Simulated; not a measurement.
ZnSe (Stilleite) under changes of volume

One of the cells (22.757 Å³/atom); the others are scaled copies at fixed shape and fractional positions:

```
Se Zn
1.0
     0.00000    2.83380    2.83380
     2.83380    0.00000    2.83380
     2.83380    2.83380    0.00000
Se Zn
1 1
Direct
  0.75000 0.75000 0.75000
  0.00000 0.00000 0.00000
```

| Quantity | Value |
| --- | --- |
| Program | unnamed code |
| Functional | r2SCAN |
| Potentials or basis | all-electron LAPW, scalar-relativistic |
| Cutoff | 311 eV (chosen from the basis error) |
| Basis error allowed | 0.001 eV/atom |
| k mesh | 8 × 8 × 8 |
| Occupations | fermi-dirac, width 0.05 eV |
| Spin | no spin polarisation |

```tsv
volume (Å³/atom)	energy over the lowest point (meV/atom)	pressure (GPa)	gap on the mesh (eV)
21.391	18.27	4.6	2.14
21.846	?	?	?
22.301	1.80	1.3	1.96
22.757	0.00	0.0	1.87
23.212	1.89	-1.3	1.79
23.667	7.12	-2.4	1.71
24.122	15.32	-3.4	1.63
```

**Question.** What does the run at 21.846 Å³/atom give?

**Answer.** Energy over the lowest point 7.73 meV/atom; pressure 2.9 GPa; gap on the mesh 2.05 eV.

Worked out: A Birch-Murnaghan fit of order 3 (a polynomial in V^(-2/3)) to the other rows has its minimum at 22.74 Å³/atom with B0 = V·E''(V) = 65 GPa and B' = 4.4. It gives 7.74 meV/atom at 21.846 Å³/atom, against the run's 7.73, and -dE/dV = 2.9 GPa, against 2.9. A straight line through the other rows of the gap, of slope -4.24 eV per unit of ln V (its deformation potential), gives 2.05 eV, against the run's 2.05.

Energies are extrapolated to zero smearing.

Spin-orbit coupling on Se is left out.

Cost: 7 timed runs behind this (r2SCAN single point; inputs of 2 atoms) needed 29 to 34 s of wall time each (median 33 s), on one thread of Intel Xeon at 2.5 GHz (Skylake/Cascade Lake). Launch command: `dft run input.yaml --threads 1 --pin off --max-ram 3072MiB --backend cpu --events-out ev --progress --plain --runs-dir out`. The hosts were shared, and the program was a development build.
